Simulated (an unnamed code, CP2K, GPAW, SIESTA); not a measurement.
## TiPd: programs and potentials compared

```xyz
2
Lattice="3.1800 0.0000 0.0000 0.0000 3.1800 0.0000 0.0000 0.0000 3.1800" Properties=species:S:1:pos:R:3 pbc="T T T"
Pd    0.0000    0.0000    0.0000
Ti    1.5900    1.5900    1.5900
```

Alike in all runs: task band structure; functional LDA; k mesh 8 × 8 × 8; occupations fermi-dirac, width 0.05 eV; no spin polarisation; no spin-orbit coupling. LDA stands for any of its common fits. Pressure is positive in compression and, in plane waves, holds the error of the finite cutoff.

```tsv
program and potentials	plane-wave cutoff (eV)	notes	pressure (GPa)
SIESTA, files PseudoDojo sr-lda-0.4.1-standard, DZP (energy shift 0.003 Ry; two zetas on semicore shells)	-	atomic basis; 15 valence electrons an atom on average	-11.36
CP2K, GTH_POTENTIALS Pd GTH-PADE-q18, Ti GTH-PADE-q12; TZVP-MOLOPT-PBE-GTH basis	-	atomic basis; 15 valence electrons an atom on average	-13.89
unnamed code, all-electron LAPW, scalar-relativistic	-	-	-11.51
GPAW, the program's PAW data sets (release 1.2.1) made for this functional	600	14 valence electrons an atom on average	?
```

Question: Estimate from the other rows what the run with GPAW, the program's PAW data sets (release 1.2.1) made for this functional gave.

Answer: Pressure -11.55 GPa. The other rows, which needn't bracket it: pressure -13.89 to -11.36.

Wall times with 2 atoms in the input: LDA band structure in the unnamed code, 19 s, on one thread. The times give a sense of scale. The hosts were shared, and the unnamed code was a development build.
